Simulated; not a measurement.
## C: the effect of functional

Crystal: C.

```
C
1.0
     2.15531   -1.24445    0.00000
     2.15531    1.24445    0.00000
    -1.39722    0.00000    3.54893
C
2
Direct
  0.16664 0.16664 0.99991
  0.83336 0.83336 0.00009
```

This is a stacking variant of graphite.

The cell isn't the ideal one: volume scaled by 1.04.

Alike in all runs:

- Program: an electronic-structure code
- Task: single point
- Potentials or basis: all-electron LAPW, scalar-relativistic
- Basis error allowed: 0.001 eV/atom
- k mesh: 13 × 13 × 8
- Occupations: fermi-dirac, width 0.05 eV
- Spin: no spin polarisation

```csv
functional,cutoff,gap on the mesh (eV),pressure (GPa)
LDA,519 eV (chosen from the basis error),0.89,-13.7
PBEsol,515 eV (chosen from the basis error),0.90,-9.1
r2SCAN,515 eV (chosen from the basis error),?,?
```

What does the run with functional r2SCAN give?

gap on the mesh 0.98 eV; pressure -10.4 GPa.

Caveats: an odd mesh through Γ misses points on the zone boundary, where band edges often lie; this functional lacks dispersion, which binds the layers, so the pressure and a relaxed spacing across them are unreliable (some runs).

Runs at the PBE level aren't shown here.

Wall time of the runs with 2 atoms in the input: PBEsol single point, 71 s; r2SCAN single point, 74 s; LDA single point, 77 s. They ran on one thread of Intel Xeon at 2.5 GHz (Skylake/Cascade Lake). Each time covers all that its run computed. The hosts were shared, and the program was a development build.
